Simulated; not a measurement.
# GaAs (F-43m): a series of runs

The runs below take GaAs through elastic constants, band structure, single point, equation of state, with LDA, PBE, PBEsol+D3(BJ).

Everything below comes from runs of the program. Logs are shortened: lines on timing, memory, paths and dates and some standing lists are left out, and cuts for length are marked.

**The experiment to reproduce.**

“Evidence of valence band perturbations in GaAsN/GaAs(001): A combined variable-angle spectroscopic ellipsometry and modulated photoreflectance investigation”, 2008, arxiv:0805.2212 reports, for a bulk crystal of GaAs at 300 K: band gap 1.418 ± 0.005 eV (direct); band gap 1.412 ± 0.01 eV (direct).

The results are compared with them further down.

### 1 The structure

The structure is cubic, space group F-43m (No. 216). The conventional cell has a = 5.654 Å, b = 5.654 Å, c = 5.654 Å, α = 90.00°, β = 90.00°, γ = 90.00°. As (site symmetry -43m) is surrounded by 4 Ga at 2.45 Å. Ga (site symmetry -43m) has 4 As at 2.45 Å as nearest neighbours.

### 2 Elastic constants, LDA

Input file input.yaml:

```yaml
crystal:
  lattice:
    - [0.0, 2.82685, 2.82685]
    - [2.82685, 0.0, 2.82685]
    - [2.82685, 2.82685, 0.0]
  atoms:
    - { symbol: As, position: [0.75, 0.75, 0.75] }
    - { symbol: Ga, position: [0.0, 0.0, 0.0] }
hamiltonian:
  xc: lda
  pseudopotentials: { kind: paw }
kpoints:
  mp_grid: { grid: [7, 7, 7] }
scf:
  occupations: { method: fixed }
output:
  forces: true
  stress: true
elastic:
  mode: relaxed_ion
  stencil: two_point
```

Potentials or basis: built-in PAW.

Launch:

```bash
$ dft run input.yaml --threads 2 --pin off --max-ram 5120MiB --backend cpu --events-out ev --progress --plain --runs-dir out
```

Output:

```text
Warning: RAYON_NUM_THREADS=2 ignored (pool sized by the plan → 2); use --threads N
Engine: dft, x86_64-unknown-linux-gnu
Pseudopotentials: kind: paw
Pseudopotential: As, paw, valence charge 15, recommended cutoff 420 eV (normal), As.paw
Pseudopotential: Ga, paw, valence charge 13, recommended cutoff 420 eV (normal), Ga.paw
Functional definition: SPW92
  exchange = slater_x
  correlation = pw_c
Crystal: 2 atoms, lattice volume = 45.179 Å³
Basis set: ecut = 420 eV, 893 PW (Γ)
Bands: 18, of which v1, the nominal top of the filled ones, is band 14 counted from 1 (13 counted from 0)
Symmetry: 24 space group operations
Space group: F-43m (ITA 216), of the structure as read, at distance tolerance 3.6e-5 Å
k-points: 20 of 343 (time reversal used)
Non-local potential: As, projectors of the file, l = 0: 2, l = 1: 2, l = 2: 3, l = 3: 1
Non-local potential: Ga, projectors of the file, l = 0: 2, l = 1: 2, l = 2: 3, l = 3: 1
PAW form: soft (Blöchl's): semilocal exchange-correlation on the pseudo side does not see the compensation charge
PAW frozen core: As, regenerated for the run's functional, and the local potential with it (the file was generated under x = pbe(κ = 0.804, μ = 0.2195149727645171), c = pbe(β = 0.06672455060314922))
PAW frozen core: Ga, regenerated for the run's functional, and the local potential with it (the file was generated under x = pbe(κ = 0.804, μ = 0.2195149727645171), c = pbe(β = 0.06672455060314922))
PAW one-centre angular grid: As, 590 points (default); XC on 64 Gauss nodes
PAW one-centre angular grid: Ga, 590 points (default); XC on 64 Gauss nodes
Initial density: superposition of atomic densities (neutral atoms: chi_scale 0, normalization atom), corrected by the library's trained network
Initial wavefunctions: pseudopotential atomic-orbital guess
Functional: x = slater, c = lda
SCF iter   1: F=—  HF=-8481.281323 eV  |F-HF|=—  |Δ(HF+E_count)|=         —  Δρ=4.92e-3  dr2=7.08e-3  ethr=1.77e-3  ⟨swp⟩=4.8  Hψ=1488  notcnv=0  defer=33
preconditioner: auto → none  [insulator: Δε(μ)=0.256 eV  Ē_g=15.461 eV  n_scr=14 (ndim 8)  ℏωp=23.4 eV  f_vac=0.086  ε∞_Penn≈3.3]
SCF iter   2: F=—  HF=-8481.278462 eV  |F-HF|=—  |Δ(HF+E_count)|=   2.86e-3  Δρ=2.45e-3  dr2=1.04e-3  ethr=2.53e-5  ⟨swp⟩=2.6  Hψ=764  notcnv=0  defer=35
SCF iter   3: F=—  HF=-8481.278396 eV  |F-HF|=—  |Δ(HF+E_count)|=   6.60e-5  Δρ=6.83e-4  dr2=1.91e-4  ethr=3.73e-6  ⟨swp⟩=2.0  Hψ=585  notcnv=0  defer=35
SCF iter   4: F=—  HF=-8481.278316 eV  |F-HF|=—  |Δ(HF+E_count)|=   8.02e-5  Δρ=2.50e-4  dr2=1.22e-5  ethr=6.82e-7  ⟨swp⟩=2.0  Hψ=585  notcnv=0  defer=35
SCF iter   5: F=—  HF=-8481.278322 eV  |F-HF|=—  |Δ(HF+E_count)|=   5.97e-6  Δρ=1.57e-5  dr2=9.07e-8  ethr=4.37e-8  ⟨swp⟩=2.0  Hψ=462  notcnv=0
SCF iter   6: F=—  HF=-8481.278318 eV  |F-HF|=—  |Δ(HF+E_count)|=   4.37e-6  Δρ=3.79e-6  dr2=3.45e-9  ethr=3.24e-10  ⟨swp⟩=3.0  Hψ=605  notcnv=0
SCF iter   7: F=—  HF=-8481.278318 eV  |F-HF|=—  |Δ(HF+E_count)|=  8.26e-10  Δρ=7.61e-7  dr2=1.31e-10  ethr=1.23e-11  ⟨swp⟩=2.0  Hψ=583  notcnv=0
SCF iter   8: F=—  HF=-8481.278318 eV  |F-HF|=—  |Δ(HF+E_count)|=  1.09e-11  Δρ=1.69e-7  dr2=7.09e-12  ethr=4.67e-13 (applied; sched 1.00e-12)  ⟨swp⟩=2.0  Hψ=640  notcnv=0
SCF iter   9: F=—  HF=-8481.278318 eV  |F-HF|=—  |Δ(HF+E_count)|=  7.28e-12  Δρ=2.16e-8  dr2=5.33e-14  ethr=1.00e-12  ⟨swp⟩=4.0  Hψ=1927  notcnv=0
SCF iter  10: F=-8481.278318 eV  HF=-8481.278318 eV  |F-HF|=0.00e0  |Δ(HF+E_count)|=    0.00e0  Δρ=3.71e-9  dr2=2.16e-15  ethr=1.00e-12  ⟨swp⟩=4.0  Hψ=1120  notcnv=0
SCF 1 converged in 10 iterations: F = -8481.278318 eV  dr2 = 2.16e-15
Crystal: 2 atoms, lattice volume = 45.089 Å³
Symmetry: 8 space group operations
k-points: 40 of 343 (time reversal used)
Initial density: handed on by an earlier stage of this run
Initial wavefunctions: those handed on with the density
iter 1 solved again at ethr=2.37e-8 eV; its pass at ethr=3.10e-3 eV (dr2=6.64e-6 eV) is discarded
SCF iter   1: F=—  HF=-8481.279341 eV  |F-HF|=—  |Δ(HF+E_count)|=         —  Δρ=1.12e-4  dr2=5.97e-6  ethr=2.37e-8  ⟨swp⟩=2.4  Hψ=3654  notcnv=0  defer=44
preconditioner: auto → none  [insulator: Δε(μ)=0.290 eV  Ē_g=15.469 eV  n_scr=14 (ndim 8)  ℏωp=23.5 eV  f_vac=0.071  ε∞_Penn≈3.3]
SCF iter   2: F=—  HF=-8481.279341 eV  |F-HF|=—  |Δ(HF+E_count)|=   1.13e-7  Δρ=5.10e-5  dr2=9.35e-7  ethr=2.13e-8  ⟨swp⟩=1.9  Hψ=790  notcnv=0  defer=7
SCF iter   3: F=—  HF=-8481.279341 eV  |F-HF|=—  |Δ(HF+E_count)|=   2.10e-7  Δρ=9.89e-6  dr2=5.49e-8  ethr=3.34e-9  ⟨swp⟩=2.6  Hψ=1211  notcnv=0
SCF iter   4: F=—  HF=-8481.279341 eV  |F-HF|=—  |Δ(HF+E_count)|=   2.61e-8  Δρ=3.43e-6  dr2=2.65e-9  ethr=1.96e-10  ⟨swp⟩=2.0  Hψ=1280  notcnv=0
SCF iter   5: F=—  HF=-8481.279341 eV  |F-HF|=—  |Δ(HF+E_count)|=  1.36e-10  Δρ=9.99e-7  dr2=3.18e-10  ethr=9.45e-12  ⟨swp⟩=2.0  Hψ=1080  notcnv=0
[... 31 lines left out ...]
SCF iter   1: F=—  HF=-8481.278286 eV  |F-HF|=—  |Δ(HF+E_count)|=         —  Δρ=5.58e-5  dr2=5.22e-7  ethr=1.86e-9  ⟨swp⟩=2.0  Hψ=5025  notcnv=0
preconditioner: auto → none  [insulator: Δε(μ)=0.276 eV  Ē_g=15.459 eV  n_scr=14 (ndim 8)  ℏωp=23.4 eV  f_vac=0.072  ε∞_Penn≈3.3]
[... 33 lines left out ...]
relax step   1: F+E_penalty+E_count = -8481.27827665 eV  Δ(F+E_penalty+E_count) = +0.000e0 eV  max|allowed force component| = 1.296e-2 eV/Å  Δτ_max = 0.0000 Å  (10 SCF iters, accepted)
iter 1 solved again at ethr=3.22e-9 eV; its pass at ethr=3.10e-3 eV (dr2=9.03e-7 eV) is discarded
SCF iter   1: F=—  HF=-8481.278286 eV  |F-HF|=—  |Δ(HF+E_count)|=         —  Δρ=7.33e-5  dr2=9.04e-7  ethr=3.22e-9  ⟨swp⟩=2.0  Hψ=5025  notcnv=0
SCF iter   2: F=—  HF=-8481.278286 eV  |F-HF|=—  |Δ(HF+E_count)|=   2.35e-7  Δρ=3.11e-5  dr2=1.53e-7  ethr=3.22e-9  ⟨swp⟩=2.0  Hψ=1606  notcnv=0
SCF iter   3: F=—  HF=-8481.278286 eV  |F-HF|=—  |Δ(HF+E_count)|=   2.05e-8  Δρ=2.76e-6  dr2=1.05e-9  ethr=5.48e-10  ⟨swp⟩=2.5  Hψ=1747  notcnv=0
SCF iter   4: F=—  HF=-8481.278286 eV  |F-HF|=—  |Δ(HF+E_count)|=   1.20e-9  Δρ=6.02e-7  dr2=7.48e-11  ethr=3.76e-12  ⟨swp⟩=2.0  Hψ=1747  notcnv=0
SCF iter   5: F=—  HF=-8481.278286 eV  |F-HF|=—  |Δ(HF+E_count)|=  5.09e-11  Δρ=1.25e-7  dr2=7.04e-12  ethr=2.67e-13 (applied; sched 1.00e-12)  ⟨swp⟩=2.0  Hψ=1728  notcnv=0
SCF iter   6: F=—  HF=-8481.278286 eV  |F-HF|=—  |Δ(HF+E_count)|=  7.28e-12  Δρ=5.20e-8  dr2=1.05e-12  ethr=2.52e-14 (applied; sched 1.00e-12)  ⟨swp⟩=2.0  Hψ=2046  notcnv=0
SCF iter   7: F=-8481.278286 eV  HF=-8481.278286 eV  |F-HF|=0.00e0  |Δ(HF+E_count)|=  1.82e-12  Δρ=1.16e-8  dr2=4.75e-14  ethr=1.00e-12  ⟨swp⟩=3.0  Hψ=4731  notcnv=0
SCF 9 converged in 7 iterations: F = -8481.278286 eV  dr2 = 4.75e-14
relax step   2: F+E_penalty+E_count = -8481.27828597 eV  Δ(F+E_penalty+E_count) = -9.321e-6 eV  max|allowed force component| = 1.303e-7 eV/Å  Δτ_max = 0.0007 Å  (7 SCF iters, accepted)
iter 1 solved again at ethr=1.00e-12 eV; its pass at ethr=3.10e-3 eV (dr2=2.21e-13 eV) is discarded
SCF iter   1: F=—  HF=-8481.278286 eV  |F-HF|=—  |Δ(HF+E_count)|=         —  Δρ=1.16e-8  dr2=4.73e-14  ethr=1.00e-12  ⟨swp⟩=2.4  Hψ=5308  notcnv=0
SCF iter   2: F=-8481.278286 eV  HF=-8481.278286 eV  |F-HF|=1.82e-12  |Δ(HF+E_count)|=  1.82e-12  Δρ=5.24e-9  dr2=5.23e-15  ethr=1.00e-12  ⟨swp⟩=4.0  Hψ=4074  notcnv=0
SCF 10 converged in 2 iterations: F = -8481.278286 eV  dr2 = 5.23e-15
SCF converged after 10 iterations
Free energy (F): -8481.278318 eV
Harris-Foulkes:  -8481.278318 eV  (|F-HF|=0.00e0)
Internal energy: -8481.278318 eV  (E = F + TS)
E sigma→0 (E₀):  -8481.278318 eV
Fermi energy:    7.874241 eV
--- Per-component energies (eV) ---
  E_band       = -323.727550
  E_kinetic    = 220.212957
  E_local      = -3927.125512  (includes V_loc(G=0)·N_el)
  E_nonlocal   = -238.531653
  E_hartree    = 1973.805682
  E_xc         = -147.884207
  E_vxc        = -138.347932  (∫ρ·V_xc dr)
  E_paw        = -3666.831362  (= ΣΔE_a)
  E_vpaw       = -187.546626  (= ΣTr[D̂ρ^β])
  E_aug_tail   = -0.000146  (compensation charges beyond the density's cutoff)
  E_ewald      = -2698.727786
  E_core_change = 3.803710  (= ΣΔE_core)
  E_smearing   = -0.000000  (= −TS)
  E_closure    = 0.000000  (closes the sum)
  Σ components = -8481.278318   (vs F -8481.278318, Δ=0.00e0)
--- Forces (eV/Å), atoms counted from 1 ---
  atom   1  As     0.00000000    -0.00000000    -0.00000000
  atom   2  Ga    -0.00000000     0.00000000    -0.00000000
  max |Σ_I F_I| component: 1.97e-16 eV/Å
--- Stress (GPa, compression-positive) ---
       -1.922103      -0.000000      -0.000000
        0.000000      -1.922103       0.000000
       -0.000000       0.000000      -1.922103
  P = ⅓ Tr σ = -1.9221 GPa (-19.221 kbar)
--- Band table (eV; the first three rows and the last of 20) ---
  k-point 0: bands = ["-27.4158", "-27.4158", "-27.4158", "-27.4057", "-27.4057", "-7.0311", "-7.0311", "-7.0311", "-6.9532", "-6.9532", "-4.9092", "7.8742", "7.8742", "7.8742", "8.1565", "11.5578", "11.5578", "11.5578"]
  k-point 1: bands = ["-27.4157", "-27.4156", "-27.4156", "-27.4057", "-27.4057", "-7.0480", "-7.0266", "-7.0266", "-6.9534", "-6.9534", "-4.6728", "5.5151", "7.5763", "7.5763", "9.3510", "11.9906", "11.9906", "12.1590"]
  k-point 2: bands = ["-27.4156", "-27.4152", "-27.4152", "-27.4056", "-27.4056", "-7.0821", "-7.0178", "-7.0178", "-6.9525", "-6.9525", "-4.0304", "3.1127", "7.0778", "7.0778", "9.0676", "12.4932", "12.4932", "14.2607"]
  k-point 19: bands = ["-27.4156", "-27.4149", "-27.4141", "-27.4059", "-27.4052", "-7.1277", "-7.0004", "-6.9889", "-6.9637", "-6.9495", "-2.4403", "1.2349", "4.0401", "5.0863", "11.0864", "12.9994", "13.7881", "14.4651"]
--- Elastic constants: 2 strain directions × 2 members + reference (group order 24) ---
  dense FFT box of the reference and of every strained cell: 27×27×27
  strains applied: 11, 23; error gains: componentwise 1.00 (the most a stress slope's error grows in a printed constant), spectral 1.73 (1 for all six strains in a standard setting)
  C = ∂σ_k/∂η_j (tension-positive GPa; Voigt order 11 22 33 23 13 12):
       108.168     44.221     44.221      0.000      0.000     -0.000
        44.221    108.168     44.221      0.000     -0.000     -0.000
        44.221     44.221    108.168      0.000      0.000     -0.000
        -0.000      0.000      0.000     55.837      0.000     -0.000
        -0.000     -0.000     -0.000     -0.000     55.837      0.000
         0.000     -0.000      0.000      0.000      0.000     55.837
  reference stress σ⁰ (GPa):      1.922      1.922      1.922     -0.000      0.000      0.000
  C* (energy form; C + prestress term) asymmetry max|C*_kj − C*_jk| = 2.132e-14 GPa — a small one proves nothing (zero by symmetry where the batch's group is 432, −43m or m−3m); a large one is finite-difference/SCF noise where every solve meets its electron count
  moduli (Voigt/Reuss/Hill, GPa): K = 65.54/65.54/65.54   G = 46.29/43.00/44.65   E = 109.15   ν = 0.222
  mechanically stable: yes (min eigenvalue of sym C = 55.84 GPa)
  strain η (Voigt 11):  stress-route row diagonal C_11 = 108.17 GPa, energy-path curvature d²(F+E_count+ΔE)/dδ²/Ω₀ = 108.16 GPa
         δ    σ_11 (GPa)             F (eV)   n_scf  n_hpsi   n_pw
    -2.000e-3       1.7051       -8481.2793409       8   13207    897   relax 0 steps, max|allowed force component| 8.67e-19 eV/Å
     2.000e-3       2.1378       -8481.2771700       5    8913    905   relax 0 steps, max|allowed force component| 3.25e-18 eV/Å
  strain η (Voigt 23):  stress-route row diagonal C_44 = 55.84 GPa, energy-path curvature d²(F+E_count+ΔE)/dδ²/Ω₀ = 54.96 GPa
         δ    σ_23 (GPa)             F (eV)   n_scf  n_hpsi   n_pw
    -2.000e-3      -0.1117       -8481.2782860       2    9831    903   relax 3 steps, max|allowed force component| 3.22e-8 eV/Å
     2.000e-3       0.1117       -8481.2782860       2    9964    903   relax 2 steps, max|allowed force component| 1.30e-7 eV/Å
```

Run time: 11 s. Hardware: 2 threads of INTEL XEON PLATINUM 8581C at 2.10GHz (Emerald Rapids), shared host; peak memory 0.46 GiB.

Results:

- Free energy: -8481.2783 eV
- Pressure: -1.9 GPa
- Band gap on the k mesh: 0.28 eV, direct
- Elastic constants C11, C12, C44: 108, 44, 56 GPa
- Voigt bulk modulus: 66 GPa

Elastic tensor in Voigt notation (GPa, in the Cartesian axes of the cell as first typed):
```
108  44  44   0   0   0
 44 108  44   0   0   0
 44  44 108   0   0   0
  0   0   0  56   0   0
  0   0   0   0  56   0
  0   0   0   0   0  56
```

Caveat: odd divisions of the mesh miss points on the zone boundary, where band edges often lie, so the gap on the mesh can be too wide; the PAW data sets come from PBE, with cores solved anew for the run's functional, which leaves a small shift of forces and pressure.

(Continued in part 2 of 2.)
